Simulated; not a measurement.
**LuSb: levels along high-symmetry lines**

```
CELL_PARAMETERS angstrom
0.00000 3.03933 3.03933
3.03933 0.00000 3.03933
3.03933 3.03933 0.00000
ATOMIC_POSITIONS crystal
Lu 0.00000 0.00000 0.00000
Sb 0.50000 0.50000 0.50000
```

Atoms are numbered in the order listed.

Structure from Materials Project entry mp-516 (possibly hypothetical), not relaxed further.

Spin–orbit coupling is left out, though it moves levels of the heavy atoms by tenths of an eV or more.

Theory: DFT, PBEsol, all-electron LAPW, scalar-relativistic.

The runs use a Γ-centred 12×12×12 k mesh, Fermi–Dirac smearing of 0.03 eV, basis error target 1 meV/atom, no spin polarisation.

Points in fractions of the reciprocal vectors of this cell: Γ (0, 0, 0), X (0.5, 0, 0.5), U (0.625, 0.25, 0.625), K (0.375, 0.375, 0.75), L (0.5, 0.5, 0.5), W (0.5, 0.25, 0.75). The path joins them by straight lines in the order Γ–X–U–K–Γ–L–W–X; legs that retrace an earlier one aren't tabulated. Energies are in eV from the Fermi level.

Problem. Metal or insulator at this level of theory?

Solution. No gap opens: metallic or semimetallic.

Problem. Tabulate bands 26 to 32, counted from the lowest band of the run, along the path.

Solution. 
| k (1/Å) | point | band 26 | band 27 | band 28 | band 29 | band 30 | band 31 | band 32 |
| --- | --- | --- | --- | --- | --- | --- | --- | --- |
| 0.00 | Γ | -5.27 | 0.87 | 0.87 | 0.87 | 1.23 | 1.23 | 1.23 |
| 0.26 |  | -5.28 | -1.10 | 0.01 | 0.01 | 0.88 | 2.09 | 2.42 |
| 0.52 |  | -5.28 | -2.79 | -0.59 | -0.59 | 0.22 | 2.40 | 3.18 |
| 0.78 |  | -5.28 | -3.38 | -0.82 | -0.82 | -0.28 | 2.50 | 2.75 |
| 1.03 | X | -5.28 | -3.29 | -0.87 | -0.87 | -0.46 | 1.62 | 2.91 |
| 1.13 |  | -5.28 | -3.28 | -1.30 | -0.92 | -0.16 | 1.81 | 3.01 |
| 1.22 |  | -5.28 | -3.23 | -1.94 | -1.05 | 0.17 | 2.29 | 3.30 |
| 1.31 |  | -5.28 | -3.14 | -2.57 | -1.22 | 0.51 | 2.83 | 3.73 |
| 1.40 | U | -5.27 | -3.13 | -3.02 | -1.39 | 0.89 | 3.24 | 3.54 |
| 1.56 |  | -5.27 | -3.39 | -2.81 | -1.72 | 1.42 | 3.05 | 3.32 |
| 1.72 |  | -5.27 | -3.49 | -2.60 | -2.02 | 2.00 | 2.59 | 3.24 |
| 1.87 |  | -5.27 | -3.39 | -2.81 | -1.72 | 1.42 | 3.05 | 3.32 |
| 2.03 | K | -5.27 | -3.13 | -3.02 | -1.39 | 0.89 | 3.24 | 3.54 |
| 2.31 |  | -5.27 | -3.91 | -2.44 | -1.67 | 2.38 | 2.74 | 3.42 |
| 2.58 |  | -5.28 | -3.04 | -1.52 | -1.34 | 1.96 | 2.73 | 3.04 |
| 2.85 |  | -5.27 | -1.11 | -0.34 | -0.29 | 1.42 | 1.88 | 2.17 |
| 3.13 | Γ | -5.27 | 0.87 | 0.87 | 0.87 | 1.23 | 1.23 | 1.23 |
| 3.35 |  | -5.27 | -0.72 | -0.05 | -0.05 | 1.53 | 1.53 | 1.68 |
| 3.58 |  | -5.27 | -2.61 | -0.99 | -0.99 | 1.87 | 2.07 | 2.07 |
| 3.80 |  | -5.27 | -4.15 | -1.59 | -1.59 | 2.33 | 2.81 | 2.81 |
| 4.02 | L | -5.26 | -4.85 | -1.80 | -1.80 | 3.14 | 3.27 | 3.27 |
| 4.21 |  | -5.26 | -4.68 | -1.96 | -1.76 | 2.82 | 2.89 | 3.32 |
| 4.39 |  | -5.26 | -4.21 | -2.30 | -1.75 | 2.22 | 2.68 | 3.44 |
| 4.57 |  | -5.27 | -3.49 | -2.60 | -2.02 | 2.00 | 2.59 | 3.24 |
| 4.75 | W | -5.27 | -2.72 | -2.72 | -2.66 | 2.34 | 2.57 | 2.57 |
| 4.88 |  | -5.27 | -2.98 | -2.46 | -2.36 | 1.76 | 2.31 | 3.25 |
| 5.01 |  | -5.28 | -3.16 | -1.94 | -1.90 | 0.92 | 2.21 | 3.72 |
| 5.14 |  | -5.28 | -3.26 | -1.35 | -1.26 | 0.11 | 1.92 | 3.14 |
| 5.27 | X | -5.28 | -3.29 | -0.87 | -0.87 | -0.46 | 1.62 | 2.91 |

Time and hardware: the run behind this (2 atoms in its input) needed 16 s on one thread (processor not recorded). Launch command: `dft run input.yaml --threads 1 --pin off --max-ram 2048MiB --backend cpu --events-out ev --progress --plain --runs-dir out`. The program was a development build.
